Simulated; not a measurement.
Two inputs for Sr2BIN2

This input was run with an electronic-structure code:

```yaml
crystal:
  lattice:
    - [10.284, 0.0, 0.0]
    - [0.0, 4.224, 0.0]
    - [-0.2011243632, 0.0, 13.2444729978]
  atoms:
    - { symbol: Sr, position: [0.6034, 0.25, 0.8271] }
    - { symbol: Sr, position: [0.3966, 0.75, 0.1729] }
    - { symbol: Sr, position: [0.0769, 0.25, 0.9034] }
    - { symbol: Sr, position: [0.9231, 0.75, 0.0966] }
    - { symbol: Sr, position: [0.1934, 0.25, 0.3842] }
    - { symbol: Sr, position: [0.8066, 0.75, 0.6158] }
    - { symbol: Sr, position: [0.6496, 0.25, 0.3695] }
    - { symbol: Sr, position: [0.3504, 0.75, 0.6305] }
    - { symbol: B, position: [0.5834, 0.25, 0.6036] }
    - { symbol: B, position: [0.4166, 0.75, 0.3964] }
    - { symbol: B, position: [0.1603, 0.25, 0.1466] }
    - { symbol: B, position: [0.8397, 0.75, 0.8534] }
    - { symbol: I, position: [0.653, 0.25, 0.0959] }
    - { symbol: I, position: [0.347, 0.75, 0.9041] }
    - { symbol: I, position: [0.0788, 0.25, 0.6419] }
    - { symbol: I, position: [0.9212, 0.75, 0.3581] }
    - { symbol: "N", position: [0.6958, 0.25, 0.555] }
    - { symbol: "N", position: [0.3042, 0.75, 0.445] }
    - { symbol: "N", position: [0.2699, 0.25, 0.2053] }
    - { symbol: "N", position: [0.7301, 0.75, 0.7947] }
    - { symbol: "N", position: [0.476, 0.25, 0.6615] }
    - { symbol: "N", position: [0.524, 0.75, 0.3385] }
    - { symbol: "N", position: [0.052, 0.25, 0.0916] }
    - { symbol: "N", position: [0.948, 0.75, 0.9084] }
kpoints:
  mp_grid: { grid: [3, 7, 2] }
scf:
  occupations: { method: fermi_dirac, width: 0.02 }
  n_extra_bands: 4
hamiltonian:
  xc: pbe
  pseudopotentials: { kind: paw }
output:
  forces: true
  stress: true
  populations: true
  efg:
    quadrupole_moments_barn: { Sr: 0.305, B: 0.04059, I: -0.68822, "N": 0.02044 }
    contact_densities: true
basis:
  ecutwfc: "33.1 Ry"
```

```sh
dft run input.yaml --threads 1 --pin off --max-ram 3072MiB --backend cpu --events-out ev --progress --plain --runs-dir out
```

It converged. Of its output the block on the nuclei alone is shown, without the SCF iterations, energies, forces and stress (one atom of each set):

```
--- PAW observables at the nuclei: V_zz in 10²¹ V/m², potentials from the cell's mean, atoms counted from 1 ---
  atom   1  Sr V_zz =    -6.232983   η = 0.9575   by run symmetry: allowed   C_q = -45.9674 MHz
            electrostatic potential = -5507.502666 V   contact ρ = 401067.303247 e/Å³
  atom   3  Sr V_zz =    -6.772248   η = 0.8689   by run symmetry: allowed   C_q = -49.9444 MHz
            electrostatic potential = -5507.550947 V   contact ρ = 401067.602211 e/Å³
  atom   5  Sr V_zz =    +6.931314   η = 0.7024   by run symmetry: allowed   C_q = +51.1175 MHz
            electrostatic potential = -5507.449478 V   contact ρ = 401067.407547 e/Å³
  atom   7  Sr V_zz =    +9.727953   η = 0.3986   by run symmetry: allowed   C_q = +71.7424 MHz
            electrostatic potential = -5507.579101 V   contact ρ = 401067.215196 e/Å³
  atom   9  B  V_zz =    -3.356295   η = 0.0097   by run symmetry: allowed   C_q = -3.2941 MHz
            electrostatic potential = -325.304741 V   contact ρ = 488.124459 e/Å³
  atom  11  B  V_zz =    -3.420669   η = 0.0055   by run symmetry: allowed   C_q = -3.3573 MHz
            electrostatic potential = -325.349794 V   contact ρ = 488.145520 e/Å³
  atom  13  I  V_zz =    -6.354798   η = 0.2919   by run symmetry: allowed   C_q = +105.7507 MHz
            electrostatic potential = -8886.469493 V   contact ρ = 1603914.366428 e/Å³
  atom  15  I  V_zz =    -5.471420   η = 0.7879   by run symmetry: allowed   C_q = +91.0504 MHz
            electrostatic potential = -8886.423766 V   contact ρ = 1603913.882191 e/Å³
  atom  17  N  V_zz =    -1.031754   η = 0.3405   by run symmetry: allowed   C_q = -0.5099 MHz
            electrostatic potential = -514.820424 V   contact ρ = 1414.646697 e/Å³
  atom  19  N  V_zz =    -0.327218   η = 0.3768   by run symmetry: allowed   C_q = -0.1617 MHz
            electrostatic potential = -514.860145 V   contact ρ = 1414.619620 e/Å³
  atom  21  N  V_zz =    -0.638590   η = 0.1246   by run symmetry: allowed   C_q = -0.3156 MHz
            electrostatic potential = -514.846032 V   contact ρ = 1414.716734 e/Å³
  atom  23  N  V_zz =    -1.187336   η = 0.2827   by run symmetry: allowed   C_q = -0.5868 MHz
            electrostatic potential = -514.978884 V   contact ρ = 1414.466952 e/Å³
```

(1) Can these gradients be trusted, and how do they compare with a run on standard settings?

Answers

(1) They agree with the standard run. Against the standard input the change is `basis.ecutwfc`: not typed → 33.1 Ry; `scf.n_extra_bands`: not typed → 4. A site carries the number of its first atom; V_zz in 10²¹ V/m².

| site | V_zz standard | η standard | V_zz here | η here |
| --- | --- | --- | --- | --- |
| Sr1 | -6.23 | 0.96 | -6.23 | 0.96 |
| Sr3 | -6.77 | 0.87 | -6.77 | 0.87 |
| Sr5 | 6.93 | 0.70 | 6.93 | 0.70 |
| Sr7 | 9.72 | 0.40 | 9.73 | 0.40 |
| B9 | -3.35 | 0.01 | -3.36 | 0.01 |
| B11 | -3.41 | 0.01 | -3.42 | 0.01 |
| I13 | -6.35 | 0.29 | -6.35 | 0.29 |
| I15 | -5.47 | 0.79 | -5.47 | 0.79 |
| N17 | -1.03 | 0.34 | -1.03 | 0.34 |
| N19 | -0.33 | 0.39 | -0.33 | 0.38 |
| N21 | -0.64 | 0.12 | -0.64 | 0.12 |
| N23 | -1.19 | 0.28 | -1.19 | 0.28 |

No V_zz moves by more than 0.01. SCF iterations: 8 and 8.

On the reference run: The largest force is 1.4 eV/Å, so the atoms aren't at the calculated equilibrium and relaxing them would move these values. Without spin–orbit coupling the gradients at and beside I can be off by some per cent, at some sites by more.

Two timed runs behind this (inputs of 24 atoms) needed 1.7 min of wall time each, on one thread of Arm Neoverse V2. The hosts were shared, so the times are rough. The program was a development build.
